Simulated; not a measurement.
## WC: changes ranked by their effect on the pressure

```xyz
2
Lattice="2.9005 0.0000 0.0000 -1.4503 2.5119 0.0000 0.0000 0.0000 2.8290" Properties=species:S:1:pos:R:3 pbc="T T T"
W     0.0000    0.0000    0.0000
C     1.4503    0.8373    1.4145
```

Atoms are numbered in the order listed.

Conventional cell: a = 2.901 Å, b = 2.901 Å, c = 2.829 Å, α = 90.00°, β = 90.00°, γ = 120.00°. W (atom 1) is surrounded by 6 C at 2.19 Å. C (atom 2) is surrounded by 6 W at 2.19 Å.

The cell comes from COD entry 2102244, which wasn't checked; take it as a given geometry.

Theory: DFT, PBE, all-electron LAPW, scalar-relativistic.

The runs use a Γ-centred 14×14×13 k mesh, Fermi–Dirac smearing of 0.05 eV, basis error target 0.5 meV/atom, no spin polarisation.

Spin–orbit coupling is off unless a change turns it on.

In this reference run the pressure is 8.6 GPa (positive in compression). Each change below is made alone, on the same k mesh, with fractional coordinates held unless an atom is moved; x, y and z are the Cartesian axes.

(1) One change shifts the pressure by +20.2 GPa. Which?
A. no relativity
B. volume scaled by 0.98
C. functional r2scan
D. spin-orbit coupling on
E. atom 2 (C) moved by (0.0000, 0.0000, 0.1200) Å
F. z strained by +3 % at fixed volume

Answers

(1) A. The others give: volume scaled by 0.98, +8.9 GPa; functional r2scan, -4.2 GPa; spin-orbit coupling on, -0.3 GPa; z strained by +3 % at fixed volume, -1.3 GPa; atom 2 (C) moved by (0.0000, 0.0000, 0.1200) Å, +3.3 GPa.

Timing: 7 timed runs behind this (inputs of 2 atoms) took 35 s to 6.5 min of wall time each (median 80 s), on one thread (processor not recorded). The program was a development build.
